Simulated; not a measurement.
Input and command of a plane-wave DFT calculation:

```yaml
crystal:
  lattice:
    - [0.0, 5.24285, 5.24285]
    - [5.24285, 0.0, 5.24285]
    - [5.24285, 5.24285, 0.0]
  atoms:
    - { symbol: Cs, position: [0.25, 0.25, 0.25] }
    - { symbol: Cs, position: [0.75, 0.75, 0.75] }
    - { symbol: Li, position: [0.5, 0.5, 0.5] }
    - { symbol: "Y", position: [0.0, 0.0, 0.0] }
    - { symbol: Cl, position: [0.74954, 0.25046, 0.25046] }
    - { symbol: Cl, position: [0.25046, 0.74954, 0.25046] }
    - { symbol: Cl, position: [0.25046, 0.74954, 0.74954] }
    - { symbol: Cl, position: [0.74954, 0.25046, 0.74954] }
    - { symbol: Cl, position: [0.25046, 0.25046, 0.74954] }
    - { symbol: Cl, position: [0.74954, 0.74954, 0.25046] }
basis:
  ecutwfc: 420
kpoints:
  mp_grid: { grid: [4, 4, 4] }
hamiltonian:
  xc: pbe
scf:
  occupations: { method: gaussian, width: 0.1 }
  lower_state_search: "off"
output:
  forces: true
  stress: true
  eigenvalues: true
```

```bash
dft run input.yaml --threads 1 --pin off --max-ram 2560MiB --backend cpu --events-out ev --progress --plain --runs-dir out
```

Processor: Arm Neoverse V2, 1 thread, on a host shared with other jobs.

Task: How long does it run, and how much memory does it take?

Result: About 6.5 s on 1 thread of Arm Neoverse V2, with other jobs on the host, peak memory 0.53 GiB. It solves 47 bands at 8 k points (the mesh reduced by symmetry) with about 5673 plane waves, in 6 SCF iterations.
